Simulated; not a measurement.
# TeO3 — field gradients at the nuclei

The cell is a computed structure from the Materials Project (it need not be an observed phase).

Space group Pnma (No. 62); a = 5.1902, b = 7.2354, c = 4.9941 Å.

```csv
site,Wyckoff,site symmetry,x,y,z
Te,4a,-1,0.0000,0.5000,0.0000
O5,4c,.m.,0.5259,0.2500,0.3767
O9,8d,1,0.3092,0.9392,0.1848
```

One atom of each set is listed.

The numbers come from a DFT calculation (r2SCAN, plane waves and PAW, scalar-relativistic, 500 eV cutoff, Γ-centred 5×3×5 k-points, Fermi–Dirac smearing 0.02 eV).

Conventions: |V_zz| ≥ |V_yy| ≥ |V_xx|, η = (V_xx − V_yy)/V_zz, C_Q = eQV_zz/h.

17O: I = 5/2, Q = -25.58 mb. Q values from Pyykkö, Mol. Phys. 116, 1328 (2018).

```
site  atoms                      first shell  V_zz (10²¹ V/m²)     η  C_Q (MHz)
  Te      4               6 O at 1.90–1.92 Å             -1.88  0.32          –
  O5      4       2 Te at 1.92 Å, angle 142°             16.74  0.50      -10.4
  O9      8  2 Te at 1.90–1.91 Å, angle 142°             16.79  0.46      -10.4
```

At O5 and O9 V_zz runs parallel to the line that joins its two neighbours (within 1°) in each case.

Te has no stable isotope with a ground-state quadrupole moment in the table, so no C_Q is given.

Without spin–orbit coupling the gradients at and beside Te can be off by some per cent, at some sites by more.

A run of the calculation behind this (16 atoms in its input) took 28 s (wall time) on one thread of Intel Xeon 6975P-C (Granite Rapids). Launch command: `dft run input.yaml --threads 1 --pin off --max-ram 2560MiB --backend cpu --events-out ev --progress --plain --runs-dir out`. The host was shared, and the program was a development build.
